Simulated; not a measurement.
# TiTe2: the effect of target pressure

Crystal: TiTe2.

```
Te Ti
1.0
     3.77700    0.00000    0.00000
    -1.88850    3.27098    0.00000
     0.00000    0.00000    6.49800
Te Ti
2 1
Direct
  0.33333 0.66667 0.73720
  0.66667 0.33333 0.26280
  0.00000 0.00000 0.00000
```

Alike in all runs:

```yaml
Program: an electronic-structure code
Task: relaxation of cell and atoms
Functional: PBEsol
Potentials_or_basis: all-electron LAPW, scalar-relativistic
Basis_error_allowed: 0.002 eV/atom
k_mesh: 8 × 8 × 4
Occupations: fermi-dirac, width 0.05 eV
Spin: no spin polarisation
```

Each run relaxes the cell or the atoms first.

```csv
target pressure,relaxed volume (Å³/atom)
0 GPa,25.41
5 GPa,23.13
10 GPa,21.76
20 GPa,19.89
30 GPa,?
```

**Question.** What does the run with target pressure 30 GPa give?

**Answer.** Relaxed volume 18.63 Å³/atom.

Worked out: In Murnaghan's law V^(-B') rises as a straight line in P. The other rows fit best with B' = 4.8, V0 = 25.40 Å³/atom and B0 = 43 GPa, which gives 18.70 Å³/atom at 30 GPa, against the run's 18.63.

Caveats: this functional lacks dispersion, which binds the layers, so the pressure and a relaxed spacing across them are unreliable; the volume moved by over 15 % (some runs).

Cost: 5 timed runs behind this (PBEsol cell relaxation; inputs of 3 atoms) took 30 to 45 s of wall time each (median 39 s), on 2 threads of Arm Neoverse V2. Launch command: `dft run input.yaml --threads 2 --pin off --max-ram 8192MiB --backend cpu --events-out ev --progress --plain --runs-dir out`. The hosts were shared, and the program was a development build.
